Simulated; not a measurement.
Gradients around a point defect in CdSe with Be replacing Cd

Defect: Be replacing Cd, neutral cell, 48 atoms; a supercell of CdSe (wurtzite type, P6_3mc) built from an entry of the Crystallography Open Database (COD) (the entry's cell lengths or inner coordinates differ somewhat from later room-temperature determinations), with all atoms left at the host's positions.

```
Be Cd Se
1.0
    12.90000    0.00000    0.00000
    -4.30000    7.44782    0.00000
     0.00000    0.00000   14.04000
Be Cd Se
1 23 24
Direct
  0.11111 0.33333 0.00000
  0.11111 0.33333 0.50000
  0.11111 0.83333 0.00000
  0.11111 0.83333 0.50000
  0.44444 0.33333 0.00000
  0.44444 0.33333 0.50000
  0.44444 0.83333 0.00000
  0.44444 0.83333 0.50000
  0.77778 0.33333 0.00000
  0.77778 0.33333 0.50000
  0.77778 0.83333 0.00000
  0.77778 0.83333 0.50000
  0.22222 0.16667 0.25000
  0.22222 0.16667 0.75000
  0.22222 0.66667 0.25000
  0.22222 0.66667 0.75000
  0.55556 0.16667 0.25000
  0.55556 0.16667 0.75000
  0.55556 0.66667 0.25000
  0.55556 0.66667 0.75000
  0.88889 0.16667 0.25000
  0.88889 0.16667 0.75000
  0.88889 0.66667 0.25000
  0.88889 0.66667 0.75000
  0.11111 0.33333 0.19250
  0.11111 0.33333 0.69250
  0.11111 0.83333 0.19250
  0.11111 0.83333 0.69250
  0.44444 0.33333 0.19250
  0.44444 0.33333 0.69250
  0.44444 0.83333 0.19250
  0.44444 0.83333 0.69250
  0.77778 0.33333 0.19250
  0.77778 0.33333 0.69250
  0.77778 0.83333 0.19250
  0.77778 0.83333 0.69250
  0.22222 0.16667 0.44250
  0.22222 0.16667 0.94250
  0.22222 0.66667 0.44250
  0.22222 0.66667 0.94250
  0.55556 0.16667 0.44250
  0.55556 0.16667 0.94250
  0.55556 0.66667 0.44250
  0.55556 0.66667 0.94250
  0.88889 0.16667 0.44250
  0.88889 0.16667 0.94250
  0.88889 0.66667 0.44250
  0.88889 0.66667 0.94250
```

Atoms are numbered from 1 in the order listed; like atoms form one site, named after its first atom.

The defect sits at fractional position (0.1111, 0.3333, 0.0000).

All values are calculated (DFT, PBE, plane waves and PAW, scalar-relativistic, 420 eV cutoff, Γ-centred 2×3×2 k-points, Fermi–Dirac smearing 0.01 eV), not measured.

C_Q = eQV_zz/h, which is 24.18 MHz for Q = 1 b and V_zz = 10²¹ V/m²; η = (V_xx − V_yy)/V_zz.

Moments used: Q(9Be) = 52.88 mb. A dash for C_Q marks nuclei without such a moment.

The last gradient column comes from a run on the pure host: its own cell of 4 atoms at the same lattice, PBE, 9×9×5 k-points, atoms as given. Small differences can come from the two k-meshes. The host run has forces up to 0.3 eV/Å, so its positions are off equilibrium and its gradients hang on them. Its pressure is 3 GPa.

(1) What gradients do the nuclei at and around the defect feel?

## Answers

(1) The run is not spin-polarised.

| site | atoms alike | distance (Å) | to the next image (Å) | V_zz (10²¹ V/m²) | η | C_Q (MHz) | V_zz (η) in the pure host |
| --- | --- | --- | --- | --- | --- | --- | --- |
| Be | 1 | 0.00 | 8.60 | 0.10 | 0.02 | 0.128 | Cd 3.00 (0.00) |
| Se46 | 1 | 2.61 | 8.99 | 4.41 | 0.47 | – | -1.62 (0.00) |
| Se40 | 1 | 2.61 | 6.62 | 4.41 | 0.50 | – | -1.62 (0.00) |
| Se38 | 1 | 2.61 | 6.62 | 4.40 | 0.51 | – | -1.62 (0.00) |
| Se25 | 1 | 2.70 | 9.01 | 2.06 | 0.02 | – | -1.62 (0.00) |
| Cd21 | 1 | 4.30 | 9.61 | 3.06 | 0.02 | – | 3.00 (0.00) |
| Cd22 | 1 | 4.30 | 9.61 | 3.02 | 0.01 | – | 3.00 (0.00) |
| Cd13 | 2 | 4.30 | 7.45 | 3.08 | 0.03 | – | 3.00 (0.00) |
| Cd16 | 1 | 4.30 | 7.45 | 3.04 | 0.01 | – | 3.00 (0.00) |
| Cd4 | 1 | 8.23 | 8.23 | 3.05 | 0.00 | – | 3.00 (0.00) |
| Se41 | 1 | 9.04 | 9.04 | -1.55 | 0.00 | – | -1.62 (0.00) |

The nearest sites are listed, then the nearest (where missing) and the farthest of each element: 11 of 44 sites, with |V_zz| up to 3.09 on the others.

Against the pure host, among the host's own atoms, the gradient tensor moves most on Se46 at 2.61 Å, by 3.77 along its most changed direction (V_zz from -1.62 to 4.41, now along another axis); on Se41, the farthest listed (9.04 Å), it moves by 0.07. On Se46, Se40 and Se38 the largest value lies along another axis than in the host, so the two V_zz can't be compared directly. On Se25 the defect's part outweighs the host's, and V_zz turns sign along the same axis.

The impurity has 4 Se at 2.61–2.70 Å.

The defect repeats with the cell of 48 atoms, so it feels its images. Cd4 and Se41 lie about as near to a second image as to the first, so V_zz and η there (zeros too) aren't those beside a lone defect. The shape of the repeated cell lowers the symmetry of the defect's site from 3m to 1, so η and the spread among like neighbours partly reflect the cell. Without spin–orbit coupling (the program notes it for Cd) the gradients can shift by some per cent, and by up to a factor of two as the program warns. With a gap of 0.7 eV on this mesh, small gradients can still move by 0.1 × 10²¹ V/m² or more as the k-mesh gets denser. The neighbours have not yet relaxed around the defect (largest force 1.6 eV/Å), and relaxing can change the values around it severalfold.

The run took 87 s of wall time (5.3 min of CPU time) and 5.5 GiB at its peak, on 4 threads of AMD EPYC 9R45 (Zen 5) (x86_64; 16 cores open to the job, memory cap 10.0 GiB, no GPU), a shared host with a load of 0.3 a core.
